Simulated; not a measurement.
Crystal: LaN.

```
CELL_PARAMETERS angstrom
4.45848 0.00000 0.00000
0.00000 4.45848 0.00000
0.00000 0.00000 3.75611
ATOMIC_POSITIONS crystal
La 0.00000 0.50000 0.73851
La 0.50000 0.00000 0.26149
N 0.00000 0.00000 0.00000
N 0.50000 0.50000 0.00000
```

The cell comes from a database or a generator and needn't be the stable form of this composition.

Base run:

| Quantity | Value |
| --- | --- |
| Program | unnamed code |
| Functional | PBEsol |
| Potentials or basis | built-in PAW |
| Cutoff | 420 eV |
| Density cutoff | 1680 eV |
| k mesh | 6 × 6 × 7 |
| Occupations | fermi-dirac, width 0.05 eV |
| Spin | no spin polarisation |
| Hubbard terms | La f U = 6 eV |

Its results: band gap on the k mesh 1.31 eV, indirect (least direct gap 1.52 eV); pressure -0.8 GPa; largest force 0.054 eV/Å.

Problem. The run is repeated on the same cell with these changes: hubbard terms from La f U = 6 eV to La f U = 1 eV. What comes out?

Solution. Band gap on the k mesh 1.56 eV, indirect (least direct gap 1.81 eV); pressure -3.6 GPa; largest force 0.142 eV/Å.

Caveats: the magnetic or orbital state may not be the lowest; odd divisions of the mesh miss points on the zone boundary, where band edges often lie, so the gap on the mesh can be too wide; spin-orbit coupling is left out, which moves the levels of the heavy elements; the PAW data sets come from PBE, with cores solved anew for the run's functional, which leaves a small shift of forces and pressure; the density of states is complete only up to the lowest level of the last band computed.

A k mesh can miss the band edges.

Not every run made on this cell is shown here.

Of two timed runs behind this (inputs of 4 atoms), the shorter took 23 s of wall time and the longer 28 s, on one thread of Intel Xeon at 2.3 GHz. Launch command: `dft run input.yaml --threads 1 --pin off --max-ram 3584MiB --backend cpu --events-out ev --progress --plain --runs-dir out`. The hosts were shared, and the program was a development build.
